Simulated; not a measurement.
# Computed properties of SO$_{2}$

```yaml
crystal:
  lattice:
    - [6.07000, 0.00000, 0.00000]
    - [0.00000, 2.97000, 3.07000]
    - [0.00000, -2.97000, 3.07000]
  atoms:
    - { symbol: S, position: [0.00000, 0.00000, 0.00000] }
    - { symbol: S, position: [0.50000, 0.50000, 0.50000] }
    - { symbol: O, position: [0.14000, 0.26800, 0.96800] }
    - { symbol: O, position: [0.86000, 0.96800, 0.26800] }
    - { symbol: O, position: [0.36000, 0.76800, 0.46800] }
    - { symbol: O, position: [0.64000, 0.46800, 0.76800] }
```

Atoms are numbered in the order listed.

The geometry is COD entry 9010972, unchecked; take it as a test cell.

Levels of theory: DFT, PBE, all-electron LAPW, scalar-relativistic; DFT, PBE, PAW with the program's default frozen-core files, scalar-relativistic.

For LAPW: a Γ-centred 4×5×5 k mesh, Fermi–Dirac smearing of 0.01 eV, basis error target 0.5 meV/atom, no spin polarisation. PAW takes a cutoff of 420 eV at this cell. The runs share mesh, smearing and spin set-up. Values come from LAPW unless marked.

- Pressure at this cell: 58.2 kbar
- Band gap: 2.79 eV, indirect from Y (0, 0.5, 0.5) to Γ
- Stress xx, yy, zz (compression positive): 5.73, 6.14, 5.57 GPa
- Largest force: 2.023 eV/Å on S1
- Smallest direct gap on the path: 3.42 eV
- Löwdin charges (with 0.81 e of the cell spilling out of the atomic basis, so their sizes and signs hang on that basis): S1 1.60, O3 -0.60 e
- Bader charges (from the PAW run): S1 +2.46, O3 -1.23 e
- Volume per atom: 18.45 Å³

Run times: of two timed runs behind this (inputs of 6 atoms), the shorter took 43 s of wall time and the longer 4.1 min, on 2 threads (processor not recorded). The program was a development build.
